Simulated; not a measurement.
# SiO$_{2}$: how the k-point mesh moves the results

These are results of DFT PBE, scalar-relativistic, plane waves, PAW, not measurements.

```cif
data_structure
_symmetry_space_group_name_H-M 'P 1'
_symmetry_Int_Tables_number 1
_cell_length_a 5.2475
_cell_length_b 5.2763
_cell_length_c 5.2985
_cell_angle_alpha 97.854
_cell_angle_beta 98.664
_cell_angle_gamma 96.946
_cell_volume 142.16
loop_
_atom_site_label
_atom_site_type_symbol
_atom_site_fract_x
_atom_site_fract_y
_atom_site_fract_z
_atom_site_occupancy
Si1 Si 0.72528 0.29419 0.49686 1
Si2 Si 0.48193 0.71090 0.27510 1
Si3 Si 0.28855 0.49543 0.71589 1
O1 O 0.30231 0.67951 0.50622 1
O2 O 0.48266 0.32546 0.69538 1
O3 O 0.68772 0.49964 0.30714 1
O4 O 0.00037 0.32863 0.65680 1
O5 O 0.65987 0.99600 0.34285 1
O6 O 0.33979 0.66955 0.99881 1
```

* plane-wave cutoff: 420 eV
* occupation rule: Gaussian smearing, 0.02 eV
* spin treatment: unpolarised

The atoms are held and the k-point mesh is swept. Energies are extrapolated to zero smearing and count from the reference run, 6×6×6. The cell was strained and its atoms displaced at random, so that forces don't vanish. The meshes are Γ-centred. Pressure is positive in compression.

Times are rough; the reference took 33 s on 2 threads of Intel(R) Xeon(R) Platinum 8259CL CPU @ 2.50GHz (Skylake/Cascade Lake), with other jobs on the host, peak memory 0.68 GiB.

```csv
mesh,ΔE (meV/atom),P (GPa),largest change of a force component (eV/Å),gap on mesh (eV),irreducible points,wall time (s)
1×1×1,173,11.41,0.566,5.587,1,1.2
2×2×2,2.74,11.11,0.017,5.677,8,2.4
4×4×4,0.00,11.12,0.000,5.680,36,9.8
6×6×6,0.00,11.12,0.000,5.673,112,33
```

This form isn't the usual stable structure of the compound.